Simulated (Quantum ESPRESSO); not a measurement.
NiHg:

```
CELL_PARAMETERS angstrom
2.98399 0.00000 0.00000
0.00000 2.98399 0.00000
0.00000 0.00000 3.14000
ATOMIC_POSITIONS crystal
Hg 0.00000 0.00000 0.00000
Ni 0.50000 0.50000 0.50000
```

```yaml
Program: Quantum ESPRESSO 7.5
Task: single point
Functional: PBE
Potentials_or_basis: SSSP 1.3 efficiency PBE
Cutoff: 816 eV
Density_cutoff: 5987 eV
k_mesh: 9 × 9 × 9
Occupations: fermi-dirac, width 0.05 eV
Spin: collinear spin, ferromagnetic start
Starting_moments: "[0.0, 1.0] μB"
```

On this cell: pressure 17.7 GPa; largest force under 0.003 eV/Å; net moment 0.00 μB per cell; band gap on the k mesh none (metal or under the smearing width).

The same run follows on a disturbed copy (atoms moved at random, drawn with an rms of 0.05 Å):

```
Hg Ni
1.0
     2.98399    0.00000    0.00000
     0.00000    2.98399    0.00000
     0.00000    0.00000    3.14000
Hg Ni
1 1
Direct
  0.00546 0.99824 0.02097
  0.50696 0.48982 0.50543
```

**Question.** What changes?

**Answer.** The energy (extrapolated to zero smearing) moves by +6.3 meV/atom; pressure 18.0 GPa; largest force 0.460 eV/Å; net moment 0.00 μB per cell; band gap on the k mesh none (metal or under the smearing width).

Forces in eV/Å, atoms in the order of the input:
```
Hg   0.034 -0.192 -0.417
Ni  -0.034  0.192  0.417
```

Stress tensor (GPa, compression positive):
```
18.54 -0.02 -0.04
-0.02 18.48  0.21
-0.04  0.21 16.95
```

Caveats: so large a pressure means that the cell lies far from this level's equilibrium, or that cutoff or potentials fall short (some runs).

Of two timed runs behind this (PBE single point; inputs of 2 atoms), the shorter took 84 s of wall time and the longer 6.2 min, on 2 MPI ranks of Arm Neoverse V1. Launch command of the longer: `OMP_NUM_THREADS=1 mpirun -n 2 pw.x -nk 2 -in pw.in > pw.out`. The hosts were shared with other jobs, which can slow a run.
